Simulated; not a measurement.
**GaN: two-dimensional strain map**

Level of theory: DFT PBE, scalar-relativistic, plane waves, PAW. Settings: plane waves to 420 eV, k-mesh 10×10×10 (Γ-centred), Gaussian smearing 0.05 eV. No spin polarisation. Energies are free energies at this smearing, counted from the undisturbed cell; pressure is positive in compression.

Reference structure (as given, not relaxed at this level; it stands at 5.0 GPa; this zinc-blende form isn't the usual structure):

```xyz
2
Lattice="0.0000 2.2535 2.2535 2.2535 0.0000 2.2535 2.2535 2.2535 0.0000" Properties=species:S:1:pos:R:3 pbc="T T T"
Ga    0.0000    0.0000    0.0000
N     3.3803    3.3803    3.3803
```

The cell is strained by p along both x and y and by q along z, fractional coordinates fixed. Points are written (p, q).

p was sampled at -0.050, -0.025, 0.000, 0.025, 0.050 and q at -0.050, -0.025, 0.000, 0.025, 0.050.

**Question.** Where on the computed points is the energy highest, and how high?

**Answer.** At (-0.050, -0.050): 235.5 meV/atom.

**Question.** Away from (0, 0), which computed point is lowest?

**Answer.** (0.000, 0.025): -3.0 meV/atom.

The map, in meV/atom:

```csv
p \ q,-0.050,-0.025,0.000,0.025,0.050
-0.050,235.5,169.4,120.4,87.7,70.6
-0.025,114.0,68.6,37.9,21.4,18.3
0.000,43.1,15.2,0.0,-3.0,5.8
0.025,15.3,2.1,-0.1,8.3,26.8
0.050,24.0,23.1,31.7,49.5,76.0
```

Timing: 25 of the runs behind this (PBE single point; inputs of 2 atoms) needed 1.1 to 3.8 s of wall time each (median 2.9 s), on one thread of Arm Neoverse V1 or Intel Xeon 6975P-C (Granite Rapids). Launch command: `dft run input.yaml --threads 1 --pin off --max-ram 2560MiB --backend cpu --events-out ev --progress --plain --runs-dir out`. The hosts were shared, and the program was a development build.
